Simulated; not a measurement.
**Coordination and ²⁷Al quadrupole coupling in MgAl2S4**

Cell: a COD entry whose atoms were relaxed with PBE, the cell held.

Space group Pnma (No. 62); a = 12.5110, b = 7.2200, c = 5.9210 Å.

```
site  Wyckoff  site symmetry       x       y       z
  Mg       4c            .m.  0.2653  0.2500  0.9986
 Al5       4c            .m.  0.0851  0.2500  0.4097
 Al9       4a             -1  0.0000  0.0000  0.0000
 S13       8d              1  0.1588  0.0037  0.2387
 S21       4c            .m.  0.4251  0.2500  0.2712
 S25       4c            .m.  0.0844  0.2500  0.7877
```

One atom of each set is listed.

Method: Kohn–Sham DFT, PBE, plane waves and PAW, scalar-relativistic, 420 eV cutoff, Γ-centred 3×4×5 k-points, Fermi–Dirac smearing 0.02 eV.

Q(²⁷Al) = 146.6 mb.

(1) Rank these Al sites by |C_Q|, smallest first.
A. Al9: 6 S at 2.44 Å
B. Al5: 4 S at 2.24–2.27 Å

Results:

(1) A (1.75 MHz, η = 0.81), B (3.20 MHz, η = 0.38).

Like point charges on the first shell alone (each adding as 1/d³) would give the same order.

Timing: the run behind this (28 atoms in its input) needed 89 s (wall time) on one thread of AMD EPYC 9R45 (Zen 5), with a peak memory of 1.3 GiB. The host was shared, and the program was a development build.
